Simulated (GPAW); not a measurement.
MgO:

```xyz
2
Lattice="0.0000 2.0970 2.0970 2.0970 0.0000 2.0970 2.0970 2.0970 0.0000" Properties=species:S:1:pos:R:3 pbc="T T T"
Mg    0.0000    0.0000    0.0000
O     2.0970    2.0970    2.0970
```

The cell is a database's computed one.

```yaml
Program: GPAW 26.7.0
Task: relaxation of cell and atoms
Functional: revPBE
Dispersion: D4
Potentials_or_basis: the program's PAW data sets (release 1.2.1) made for this functional
Cutoff: 800 eV
Basis: pw
k_mesh: 11 × 11 × 11
Occupations: fermi-dirac, width 0.05 eV
Spin: no spin polarisation
```

At the start: pressure 3.8 GPa; volume 9.22 Å³/atom.

Where does the relaxation end?

Over 8 steps the energy falls by 2.8 meV/atom and the volume is 9.46 Å³/atom (+2.6 %); space group Fm-3m (No. 225, to 0.05 Å).

Step by step:
```csv
step,energy change (eV),largest force (eV/Å),pressure (GPa),volume (Å³)
1,0.0000,0.0000,3.78,18.44
2,-0.0014,0.0000,3.23,18.50
3,-0.0034,0.0000,2.24,18.62
4,-0.0051,0.0000,0.96,18.77
5,-0.0055,0.0000,-0.41,18.93
6,-0.0055,0.0000,-0.39,18.93
7,-0.0055,0.0000,-0.37,18.93
8,-0.0055,0.0000,-0.33,18.92
```

Final structure:
```
CELL_PARAMETERS angstrom
0.00020 2.11511 2.11511
2.11511 0.00020 2.11511
2.11511 2.11511 0.00020
ATOMIC_POSITIONS crystal
Mg 0.00000 0.00000 0.00000
O 0.50000 0.50000 0.50000
```

Caveat: the real-space grid changes only in steps as the cell moves.

Run time: the revPBE+D4 cell relaxation behind this (2 atoms in its input) took 2.7 min of wall time on one thread of Arm Neoverse V2. The host was shared with other jobs, which can slow a run.
